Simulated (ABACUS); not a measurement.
ScAg under changes of volume

One of the cells (19.861 Å³/atom); the others are scaled copies at fixed shape and fractional positions:

```
CELL_PARAMETERS angstrom
3.41200 0.00000 0.00000
0.00000 3.41200 0.00000
0.00000 0.00000 3.41200
ATOMIC_POSITIONS crystal
Ag 0.00000 0.00000 0.00000
Sc 0.50000 0.50000 0.50000
```

| Property | Result |
| --- | --- |
| Program | ABACUS 3.10.1 |
| Functional | PBE |
| Potentials or basis | PseudoDojo NC SR 0.4.1 PBE standard |
| Cutoff | 1116 eV |
| Density cutoff | 4463 eV |
| Basis | plane waves |
| k mesh | 8 × 8 × 8 |
| Occupations | fermi-dirac, width 0.05 eV |
| Spin | no spin polarisation |

```tsv
volume (Å³/atom)	energy over the lowest point (meV/atom)	pressure (GPa)
18.669	37.87	8.1
19.066	20.67	5.7
19.464	9.00	3.6
19.861	2.27	1.7
20.258	0.00	0.0
20.655	?	?
21.052	6.97	-2.8
```

Question: What does the run at 20.655 Å³/atom give?

Answer: Energy over the lowest point 1.70 meV/atom; pressure -1.5 GPa.

Worked out: A Birch-Murnaghan fit of order 3 (a polynomial in V^(-2/3)) to the other rows has its minimum at 20.28 Å³/atom with B0 = V·E''(V) = 81 GPa and B' = 4.5. It gives 1.70 meV/atom at 20.655 Å³/atom, against the run's 1.70, and -dE/dV = -1.4 GPa, against -1.5.

Energies are extrapolated to zero smearing.

Time and hardware: 7 timed runs behind this (PBE equation of state; inputs of 2 atoms) took 7.9 to 10 s of wall time each (median 9.1 s), on 4 MPI ranks of Intel Xeon Platinum 8375C (Ice Lake). Launch command: `OMP_NUM_THREADS=1 mpirun -np 4 abacus > log`. The hosts were shared, so the times are rough.
